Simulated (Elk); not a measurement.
# WS2: largest V_zz against volume scale

All results are calculated (Elk 11.2.3 patched). All-electron APW+lo DFT of a crystal at fixed atoms, scaled to volume_scale times the given cell; pressure positive in compression, energy less spherical unpolarised free atoms, largest_vzz the field gradient of largest size among the nuclei.

The cell before it is scaled or strained (space group R3m, No. 160):
```
CELL_PARAMETERS angstrom
1.57900 0.91160 6.16330
-1.57900 0.91160 6.16330
0.00000 -1.82330 6.16330
ATOMIC_POSITIONS crystal
W 0.00000 0.00000 0.00000
S 0.75030 0.75030 0.75030
S 0.58100 0.58100 0.58100
```

Settings of every row: method all-electron APW+lo; functional PBE; relativity scalar; k mesh 11x11x11; filling fermi-dirac; smearing width 0.0272 eV; radius times cutoff 8; density cutoff 16 1/bohr; wave l max 10; potential l max 7; inner l max 3; radial mesh scale 2; empty states per atom 8; radial step 4; loop limit 120; point nuclei yes; added local orbitals S d.

Atom:
```csv
element,start moment (sign of the seed field),sphere radius (Å)
W,0,1.2277
S,0,0.9631
S,0,0.9631
```

Limits: a layered crystal: even scaling strains the bonds within the layers, so this curve is stiffer than the crystal under pressure; field gradient without spin-orbit coupling on heavy atoms; no spin-orbit coupling on heavy atoms.

```csv
row,volume scale,V (Å³/atom),largest V_zz (1e21 V/m^2)
1,0.94,16.679,-16.513
2,0.96,17.034,-16.092
3,0.98,17.389,-15.686
4,0.99,17.566,?
5,1,17.744,-15.294
6,1.01,17.921,-15.103
7,1.02,18.099,-14.915
8,1.04,18.454,-14.55
9,1.06,18.808,-14.198
```

Question: what largest V_zz should row 4 give?

Worked fit of largest V_zz. Take t = volume scale − 1. The shown rows have t = -0.06, -0.04, -0.02, 0, 0.01, 0.02, 0.04, 0.06. Least squares give largest V_zz = −15.2938 + 19.285 × t − 17.11 × t² 1e21 V/m^2; a straight line predicts inner rows, each left out in turn, worse (root mean square 0.02 against 0.00046 1e21 V/m^2). The rows lie off it by -0.001, 0.001, 0.000, 0.000, 0.000, 0.000, 0.000, 0.000. The withheld row has t = -0.01, so the fit gives −15.2938 + 19.285 × (-0.01) − 17.11 × (-0.01)² = -15.488 1e21 V/m^2.

The calculation gave -15.488 1e21 V/m^2. The fit meets it to the printed digit.

Time and hardware: 9 timed runs behind this (inputs of 3 atoms) took 8.7 to 28 min of wall time each (median 12 min), on one thread of various Arm Neoverse and Intel Xeon processors. Launch command: `OMP_NUM_THREADS=1 elk`. The hosts were shared with other jobs.
